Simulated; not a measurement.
AlGa₃N₄: strain energy, fitted

AlGa₃N₄, Pm, a = 5.142 Å, b = 3.165 Å, c = 5.478 Å, β = 90.0°. The structure is a Materials Project entry; whether it is the stable form wasn't checked. The program: PBEsol, PAW, 420 eV, Γ-centred 6×8×6 mesh on 8 atoms, Gaussian smearing 0.02 eV; no spin polarisation. Series: biaxial strain in the a-b plane, c and atoms relaxed; x is the strain in per cent. y is the free energy over the unstrained cell, V0 = 11.146 Å³/atom.

| x (%) | y (meV/atom) |
| --- | --- |
| -3.0 | ? |
| -1.5 | 6.24 |
| 0.0 | 0.00 |
| 1.5 | 6.00 |
| 3.0 | 23.48 |

Fit y = c2 x² + c3 x³ to the other rows, turn c2 into a modulus, and predict the missing energy.

Least squares on the rows shown. y = 2.7191 x² − 0.036712 x³. In eV per unit strain² c2 is 27.19; M is the biaxial modulus (E = M V0 ε²): 27.19 × 160.2 / (11.146) = 391 GPa. At x = -3.0 the fit asked for gives 25.46 meV/atom. The run gave 25.26 meV/atom, so the fit is 0.20 meV/atom too high, 0.79 % of the span of the series, against an rms of 0.004 meV/atom on the fitted rows. The row lies outside the fitted range. With a term in x⁴ added, a fit to the same known rows (none to spare) predicts 25.40 meV/atom, which recovers part of the miss; the known rows don't hold the rest.

Cost: 5 runs of about 9.4 core-minutes in all, on Intel Xeon Platinum 8375C (Ice Lake) (shared hosts).